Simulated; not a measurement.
# BaS (rocksalt): exact exchange against the cheap answer (a further series), part 1 of 3

How far do hybrid functionals move BaS (rocksalt) from its cheap description, and at what price?

Method: DFT at several levels, plane waves, PAW.

1 further run of the same task is left out (it didn't finish). Runs told in other sessions of the task aren't counted.

**The experiment to reproduce.**

Barium sulfide (BaS), rock-salt phase: experimental values

The values concern crystalline BaS in the rock-salt structure (Fm-3m), the stable form at ambient pressure. All except the X-ray emission energy are compiled in reference works and serve as general benchmarks, not as fine tests.

The cubic cell edge is 6.3875 Å at 294.15 K [5]; other compiled values are 6.384 Å [3] and 6.39 Å [4]. Thermal expansion makes the room-temperature edge larger than that of a static lattice at zero kelvin, by roughly 0.01–0.02 Å, and zero-point motion adds a smaller expansion. The compiled density is 4.25 g/cm³ [14], slightly below the value of about 4.3 g/cm³ that the cell edge implies.

The standard enthalpy of formation from the elements is −460.2 kJ/mol at 298 K [7], also compiled as −460 kJ/mol [8] and −460.0 kJ/mol [9]. The standard entropy is 78.2 ± 1.3 J/(K mol) at 298 K [1], with the same central value in a second work [2]. The molar heat capacity Cp is 49.4 J/(K mol) at 298.15 K [12].

At 2 K, the indirect gap from the valence band at Γ to the conduction band at X is 3.806 eV, and the direct gaps are 3.941 eV at X and 5.229 eV at Γ [3]. These are optical energies, probably of excitonic structures, so the corresponding quasiparticle gaps should be somewhat larger. A band gap of 3.78 eV is also compiled [11]. The excitonic absorption edge, read at the point of maximum slope, lies at approximately 4 eV [10]. Exciton binding places such an edge below the corresponding quasiparticle gap, and zero-point motion is expected to lower it further relative to a static-lattice calculation.

For the infrared-active mode, one work gives TO and LO wavenumbers of 158 and 230 cm⁻¹ [6], another 150 and 246 cm⁻¹ from infrared reflection [3]. The LO–TO splitting is thus 72 or 96 cm⁻¹. The static dielectric constant from infrared reflection is 11.3 [3].

In soft X-ray emission at the S L2,3 edge, a feature at about 147.1 ± 0.1 eV is assigned to emission involving bands derived from Ba 5p, after alignment of the measured and calculated energy scales [15]. The sample was commercial 99.7% powder, pressed on carbon tape and handled without air exposure. This is an absolute emission energy, not a depth below the valence band maximum.

Three values call for caution. A doublet splitting of 0.17 eV at the absorption edge is ascribed to the Γ exciton [10], but the edge lies near the direct gap at X, far below that at Γ, so the label is doubtful. An old cohesive energy of 226 kcal/mol, relative to neutral atoms [16], exceeds the roughly 220 kcal/mol implied by the formation enthalpy and usual atomization data. The dielectric constant of 19.27 at 1 MHz [13] is an old value, well above the later 11.3, and is unsuitable as a benchmark.

Sources

[1] a printed reference work, on thermochemical data of barium and beryllium compounds
[2] a printed reference work, on standard thermodynamic properties of inorganic substances
[3] a printed reference work, on optical properties of alkaline earth chalcogenide phosphors
[4] a printed reference work, on common cubic crystal structures and lattice constants
[5] a printed reference work, on lattice parameters of rock-salt type crystals
[6] a printed reference work, on refractive indices and optical phonon modes of crystals
[7] a printed reference work, on standard thermochemical data of inorganic substances
[8] a printed reference work, on thermodynamic functions of common elements and compounds
[9] a printed reference work, on standard thermodynamic data of inorganic compounds
[10] a printed reference work, on vacuum ultraviolet spectra of alkaline-earth sulphides
[11] a printed reference work, on electroluminescence in alkaline earth sulphide phosphors
[12] a printed reference work, on standard thermochemical properties of inorganic substances
[13] a printed reference work, on properties of refractory silicides, sulfides and tellurides
[14] a printed reference work, on physical properties of inorganic compounds
[15] "Satellite-Dominated Sulfur L2,3 X-ray Emission of Alkaline Earth Metal Sulfides" (2023, doi:10.1021/acsomega.2c07228)
[16] a printed reference work, on cohesive energies of ionic crystals

Compared below:

From a printed reference work, monograph, original work of 1988, for a bulk crystal of BaS at 2 K: band gap 3.806 eV (indirect).

How close the calculation comes is told below.

### 1 The structure to begin with

Symmetry: Fm-3m, No. 225, cubic system. Conventional cell: a = 6.388 Å, b = 6.388 Å, c = 6.388 Å, α = 90.00°, β = 90.00°, γ = 90.00°. Ba (site symmetry m-3m) has 6 S at 3.19 Å in its first shell of neighbours. S (site symmetry m-3m) has 6 Ba at 3.19 Å in its first shell of neighbours.

As a file:

```
Ba S
1.0
     0.00000    3.19375    3.19375
     3.19375    0.00000    3.19375
     3.19375    3.19375    0.00000
Ba S
1 1
Direct
  0.50000 0.50000 0.50000
  0.00000 0.00000 0.00000
```

An earlier run on this cell at PBE gave 0.84 GPa at 32.576 Å³/atom (6×6×6 mesh), mesh gap 2.21 eV.

All runs below keep this geometry.

Levels to run, all on a 4×4×4 mesh: HSE06 form (screening 0.4 Å⁻¹); Hartree–Fock; LC-ωPBE. Hardware: 4 threads of Arm Neoverse V1, shared host.

An earlier series ran PBE on this mesh: volume 32.576 Å³/atom, pressure 0.87 GPa, mesh gap 2.20 eV.

### 2 HSE06 form (screening 0.4 Å⁻¹)

Input file input.yaml:

```yaml
crystal:
  lattice:
    - [0.0, 3.193750825, 3.193750825]
    - [3.193750825, 0.0, 3.193750825]
    - [3.193750825, 3.193750825, 0.0]
  atoms:
    - { symbol: Ba, position: [0.5, 0.5, 0.5] }
    - { symbol: S, position: [0.0, 0.0, 0.0] }
basis:
  ecutwfc: 420
  ecutrho_ratio: 4
kpoints:
  mp_grid: { grid: [4, 4, 4] }
hamiltonian:
  xc: { preset: hse06, exx: { coeff: 0.25, omega: 0.4 } }
scf:
  occupations: { method: gaussian, width: 0.05 }
  n_extra_bands: 9
output:
  forces: true
  stress: true
  eigenvalues: true
  populations: true
  dos: { projected: true, de: 0.02 }
```

Started as:

```bash
> dft run input.yaml --threads 4 --pin off --max-ram 8192MiB --backend cpu --events-out ev --progress --plain --runs-dir out
```

Output:

```text
Warning: output.stress: scf.convergence.dr2_threshold = 1e-7 eV (the SCF's general default) is looser than the 2e-10 eV advised for a printed stress (1e-10 eV for each atom of the cell: 2). What an SCF threshold leaves in a stress goes as its square root, and in the free energy as the threshold itself, and one threshold admits the most on a small cell: of the crystals measured, under no hybrid functional and no lock of the moments, on runs that ended without the residual-converged pass, on stresses that held no estimate of that error, the worst erred by over 100 MPa in a component at 1e-7 eV an atom and by under 5 at 1e-10. Set scf.convergence.dr2_threshold to 2e-10 eV or tighter. The threshold is an SCF's pass mark: one that does not reach it within its budget of iterations ends unconverged, or closes short of it on a stop that the run arms, and scf.convergence.dr2_threshold's page says what that costs each kind of run
Warning: output.stress: scf.exx.energy_threshold = 1e-6 eV is looser than the 2e-8 eV advised for a stress under a hybrid functional (1e-8 eV for each atom of the cell: 2). Every SCF of the exchange loop can meet its threshold on dr2 while the loop round them stops early: no threshold on dr2 bounds what that leaves in the stress. Set scf.exx.energy_threshold to 2e-8 eV or tighter. The threshold is the loop's pass mark: a loop that does not reach it within its budget of cycles ends unconverged, and scf.exx.energy_threshold's page has the law
Warning: RAYON_NUM_THREADS=4 ignored (pool sized by the plan → 4); use --threads N
scf.n_extra_bands = 9 over 8 filled bands (N_el = 16.0): the run solves 17 bands
Engine: dft, aarch64-unknown-linux-gnu
Pseudopotentials: kind: paw
Pseudopotential: Ba, paw, valence charge 10, recommended cutoff 420 eV (normal), Ba.paw
Pseudopotential: S, paw, valence charge 6, recommended cutoff 420 eV (normal), S.paw
Functional definition: unnamed
  parameter a_1 = 0.25
  parameter omega_1 = 0.4/angstrom
  exchange = pbe_x + (-a_1)*pbe_x_sr(omega_1) + a_1*exact_x_sr(omega_1)
  correlation = pbe_c
Crystal: 2 atoms, lattice volume = 65.153 Å³
Basis set: ecut = 420 eV, 1243 PW (Γ), exchange–correlation on 64×64×64 points (8 copies of the dense FFT grid, shifted against one another)
Bands: 17, of which v1, the nominal top of the filled ones, is band 8 counted from 1 (7 counted from 0)
Symmetry: 48 space group operations
Space group: Fm-3m (ITA 225), of the structure as read, at distance tolerance 4.0e-5 Å
k-points: 8 of 64
Non-local potential: Ba, projectors of the file, l = 0: 3, l = 1: 2, l = 2: 2, l = 3: 2
Non-local potential: S, projectors of the file, l = 0: 2, l = 1: 2, l = 2: 2
PAW form: soft (Blöchl's): semilocal exchange-correlation on the pseudo side does not see the compensation charge
PAW frozen core: Ba, regenerated for the run's functional, and the local potential with it (the file was generated under x = pbe(κ = 0.804, μ = 0.2195149727645171), c = pbe(β = 0.06672455060314922))
PAW frozen core: S, regenerated for the run's functional, and the local potential with it (the file was generated under x = pbe(κ = 0.804, μ = 0.2195149727645171), c = pbe(β = 0.06672455060314922))
PAW one-centre angular grid: Ba, 194 points (default); XC on 64 Gauss nodes
PAW one-centre angular grid: S, 110 points (default); XC on 64 Gauss nodes
Initial density: superposition of atomic densities (neutral atoms: chi_scale 0, normalization atom), corrected by the library's trained network
Initial wavefunctions: pseudopotential atomic-orbital guess
Functional: x = pbe(κ = 0.804, μ = 0.2195149727645171), c = pbe(β = 0.06672455060314922), warm-up for x = pbe(κ = 0.804, μ = 0.2195149727645171) + 0.25 (exact − pbe) at short range (hse, ω = 0.4 Å⁻¹), c = pbe(β = 0.06672455060314922)
SCF iter   1: F=—  HF=-6855.855321 eV  |F-HF|=—  |Δ(HF+E_count)|=         —  Δρ=1.17e-3  dr2=1.77e-3  ethr=1.77e-3  ⟨swp⟩=13.6  Hψ=914  notcnv=0
preconditioner: auto → none  [insulator: Δε(μ)=2.167 eV  Ē_g=13.666 eV  σ=0.050 eV  W_gap=1.00  n_scr=14 (ndim 8)  ℏωp=17.2 eV  f_vac=0.000  D(μ)=0.00/eV (n_scr^D=0)]
SCF iter   2: F=-6855.854957 eV  HF=-6855.855115 eV  |F-HF|=1.58e-4  |Δ(HF+E_count)|=   2.05e-4  Δρ=4.66e-4  dr2=2.20e-4  ethr=1.11e-5  ⟨swp⟩=4.8  Hψ=372  notcnv=0  defer=8
SCF 1 stopped early in 2 iterations: F = -6855.854957 eV  dr2 = 2.20e-4
Initial density: handed on by an earlier stage of this run
Initial wavefunctions: those handed on with the density
Functional: x = pbe(κ = 0.804, μ = 0.2195149727645171) + 0.25 (exact − pbe) at short range (hse, ω = 0.4 Å⁻¹), c = pbe(β = 0.06672455060314922)
Exchange kernel: α = 0.2500, screened, ω = 0.4000 Å⁻¹, Wigner–Seitz truncation, v(0) = 282.7363 eV·Å³, q-mesh 4×4×4, nearest image of the exchange supercell L = 18.07 Å, pair-density grid 18×18×18, without the augmentation charges, whose exchange is taken in its separable form by FFT convolution over the k-point mesh (sized by the pseudopotential files, 25×25×25 at the most), smooth part of the exact exchange by density-matrix convolution
Frozen-core exchange: fock
SCF iter   1: F=—  HF=-6861.289626 eV  |F-HF|=—  |Δ(HF+E_count)|=         —  Δρ=2.67e-3  dr2=9.02e-3  ethr=1.37e-5  ⟨swp⟩=12.1  Hψ=784  notcnv=0
preconditioner: auto → none  [insulator: Δε(μ)=2.786 eV  Ē_g=15.086 eV  σ=0.050 eV  W_gap=1.00  n_scr=14 (ndim 8)  ℏωp=17.2 eV  f_vac=0.000  D(μ)=0.00/eV (n_scr^D=0)]
SCF iter   2: F=—  HF=-6861.286769 eV  |F-HF|=—  |Δ(HF+E_count)|=   2.86e-3  Δρ=1.23e-3  dr2=9.12e-4  ethr=1.37e-5  ⟨swp⟩=4.1  Hψ=408  notcnv=0
SCF iter   3: F=—  HF=-6861.287804 eV  |F-HF|=—  |Δ(HF+E_count)|=   1.04e-3  Δρ=6.23e-4  dr2=2.07e-4  ethr=5.18e-6  ⟨swp⟩=5.1  Hψ=321  notcnv=0  defer=7
SCF iter   4: F=—  HF=-6861.287764 eV  |F-HF|=—  |Δ(HF+E_count)|=   4.04e-5  Δρ=2.49e-4  dr2=4.00e-5  ethr=1.27e-6  ⟨swp⟩=3.2  Hψ=227  notcnv=0  defer=3
iter 5 solved again at ethr=9.36e-10 eV; its pass at ethr=2.23e-7 eV (dr2=1.50e-7 eV) is discarded
SCF iter   5: F=—  HF=-6861.287762 eV  |F-HF|=—  |Δ(HF+E_count)|=   2.12e-6  Δρ=2.54e-5  dr2=4.46e-6  ethr=9.36e-10  ⟨swp⟩=6.4  Hψ=809  notcnv=0  defer=7
eigensolver tolerance schedule calibrated: the retry pair's looser diagonalisation under-reported the residual by θ = 0.63 (0.26/decade); ethr = c·dr2/N_el runs at the constant in force after the calibration composes with the one it found (an armed cap, an earlier calibration), c = 1.4e-2
SCF iter   6: F=—  HF=-6861.287787 eV  |F-HF|=—  |Δ(HF+E_count)|=   2.49e-5  Δρ=6.09e-5  dr2=5.21e-6  ethr=3.60e-10  ⟨swp⟩=6.4  Hψ=556  notcnv=0  defer=14
SCF iter   7: F=-6861.287785 eV  HF=-6861.287785 eV  |F-HF|=3.50e-8  |Δ(HF+E_count)|=   1.62e-6  Δρ=9.09e-6  dr2=2.11e-7  ethr=3.60e-10  ⟨swp⟩=5.8  Hψ=386  notcnv=0  defer=2
SCF 2 stopped early in 7 iterations: F = -6861.287785 eV  dr2 = 2.11e-7
hybrid outer 1: dexx = +1.390e-3 eV, tail = 2.75e-6 eV
Exchange kernel: α = 0.2500, screened, ω = 0.4000 Å⁻¹, Wigner–Seitz truncation, v(0) = 282.7363 eV·Å³, q-mesh 4×4×4, nearest image of the exchange supercell L = 18.07 Å, pair-density grid 18×18×18, without the augmentation charges, whose exchange is taken in its separable form by FFT convolution over the k-point mesh (sized by the pseudopotential files, 25×25×25 at the most), smooth part of the exact exchange by density-matrix convolution
Frozen-core exchange: fock
SCF iter   1: F=—  HF=-6861.287776 eV  |F-HF|=—  |Δ(HF+E_count)|=         —  Δρ=1.65e-5  dr2=9.14e-8  ethr=8.59e-8  ⟨swp⟩=8.4  Hψ=484  notcnv=0
preconditioner: auto → none  [insulator: Δε(μ)=2.737 eV  Ē_g=15.059 eV  σ=0.050 eV  W_gap=1.00  n_scr=14 (ndim 8)  ℏωp=17.2 eV  f_vac=0.000  D(μ)=0.00/eV (n_scr^D=0)]
SCF iter   2: F=—  HF=-6861.287776 eV  |F-HF|=—  |Δ(HF+E_count)|=   1.65e-8  Δρ=7.29e-6  dr2=1.78e-8  ethr=7.66e-11  ⟨swp⟩=4.9  Hψ=338  notcnv=0
SCF iter   3: F=-6861.287776 eV  HF=-6861.287776 eV  |F-HF|=1.99e-9  |Δ(HF+E_count)|=   1.56e-9  Δρ=1.93e-6  dr2=7.63e-9  ethr=1.10e-11  ⟨swp⟩=4.8  Hψ=330  notcnv=0
SCF 3 converged in 3 iterations: F = -6861.287776 eV  dr2 = 7.63e-9
  Residual-converged pass: ⟨swp⟩=2.5  Hψ=210  notcnv=0  max |occ|·‖R‖ = 2.4e-6 eV (tolerance 2.4e-6 eV)  dr2=7.65e-9  dr2_onsite=1.61e-10  max |Δocc| = 0.0e0
hybrid outer 2: dexx = +3.896e-8 eV, tail = 1.63e-8 eV, Δε = 4.82e-4 eV (about 3.97e-5 eV left of the loop's levels)
hybrid SCF converged: 2 outer / 10 inner (+2 warm-up), last move |dexx| = 3.90e-8 eV, tail = 1.63e-8 eV
Stability not checked: this state was not tested for a lower state beside it, because the functional holds exact exchange (a hybrid, or Hartree-Fock), whose exchange loop this test does not read (fock_operator; see scf.lower_state_search)
Free energy (F): -6861.287776 eV
Frozen-core exchange: fock
Harris-Foulkes:  -6861.287776 eV  (|F-HF|=1.99e-9)
Internal energy: -6861.287776 eV  (E = F + TS)
E sigma→0 (E₀):  -6861.287776 eV
Fermi energy:    6.744109 eV
--- Per-component energies (eV) ---
  E_band       = -66.117481
  E_kinetic    = 276.211988
  E_local      = -401.222690  (includes V_loc(G=0)·N_el)
  E_nonlocal   = 84.857736
  E_hartree    = 127.403026
  E_xc         = -221.522611
  E_vxc        = -186.268002  (∫ρ·V_xc dr)
  E_exx        = -24.989238  (= α·E_x^exact, valence–valence)
  E_paw        = -5851.546207  (= ΣΔE_a)
  E_vpaw       = -44.524328  (= ΣTr[D̂ρ^β])
  E_aug_tail   = -0.000000  (compensation charges beyond the density's cutoff)
  E_ewald      = -850.237345
  E_core_change = -0.242435  (= ΣΔE_core)
  E_smearing   = -0.000000  (= −TS)
  E_closure    = -0.000000  (closes the sum)
  Σ components = -6861.287776   (vs F -6861.287776, Δ=0.00e0)
--- Forces (eV/Å), atoms counted from 1 ---
  atom   1  Ba     0.00000000    -0.00000000    -0.00000000
  atom   2  S     -0.00000000     0.00000000    -0.00000000
  max |Σ_I F_I| component: 8.41e-30 eV/Å
--- Stress (GPa, compression-positive) ---
        0.541902       0.000000       0.000000
        0.000000       0.541902       0.000000
        0.000000       0.000000       0.541902
  P = ⅓ Tr σ = 0.5419 GPa (5.419 kbar)
--- Band table (eV; the first three rows and the last of 8) ---
  k-point 0: bands = ["-22.1147", "-6.1994", "-6.1994", "-6.1994", "-5.8342", "5.3758", "5.3758", "5.3758", "9.6759", "9.9625", "9.9625", "9.9625", "10.9172", "10.9172", "13.8431", "17.5619", "17.5619"]
  k-point 1: bands = ["-22.0897", "-7.1386", "-6.2159", "-6.2159", "-4.8408", "4.2565", "4.7776", "4.7776", "10.1191", "10.8520", "10.8520", "11.4933", "12.5043", "12.5043", "15.5194", "16.6620", "16.6620"]
  k-point 2: bands = ["-22.0645", "-7.5844", "-6.2321", "-6.2321", "-4.3336", "3.4559", "4.3202", "4.3202", "11.5616", "11.7130", "12.5526", "12.5526", "14.3014", "14.3014", "15.3166", "15.3166", "16.4952"]
  k-point 7: bands = ["-22.0493", "-6.9114", "-6.5596", "-6.5596", "-5.0128", "4.2672", "4.9338", "4.9338", "10.3021", "10.3021", "12.5083", "13.0504", "13.8377", "15.8120", "15.8596", "15.8596", "16.7261"]
--- Löwdin populations: 2 sites ---
  site symbol       q [e]
     0     Ba      8.3884
     1      S      7.3487
  spilling = 0.016430 (of n_electrons = 16.000000)
```

It took 7.9 s on 4 threads of Arm Neoverse V1, shared host; peak memory 0.76 GiB.

Read off: volume 32.576 Å³/atom, pressure 0.54 GPa, mesh gap 2.74 eV.

The density of states, summed over windows 1 eV wide (valence-band top at zero):

| from | to | total | S 3p | Ba 6s |
| --- | --- | --- | --- | --- |
| -7 | -6 | 0.00 | 0.00 | 0.00 |
| -6 | -5 | 0.00 | 0.00 | 0.00 |
| -5 | -4 | 0.00 | 0.00 | 0.00 |
| -4 | -3 | 0.00 | 0.00 | 0.00 |
| -3 | -2 | 0.00 | 0.00 | 0.00 |
| -2 | -1 | 1.80 | 1.46 | 0.23 |
| -1 | 0 | 4.20 | 3.89 | 0.01 |
| 0 | 1 | 0.00 | 0.00 | 0.00 |
| 1 | 2 | 0.00 | 0.00 | 0.00 |
| 2 | 3 | 0.00 | 0.00 | 0.00 |
| 3 | 4 | 0.35 | 0.00 | 0.00 |
| 4 | 5 | 1.46 | 0.03 | 0.03 |
| 5 | 6 | 1.37 | 0.04 | 0.18 |

The projection uses the shells of the potentials' files: it has no valence p orbitals on Ba, nor d on Ba, so such weight is missing from the shares.

(Continued in part 2 of 3.)
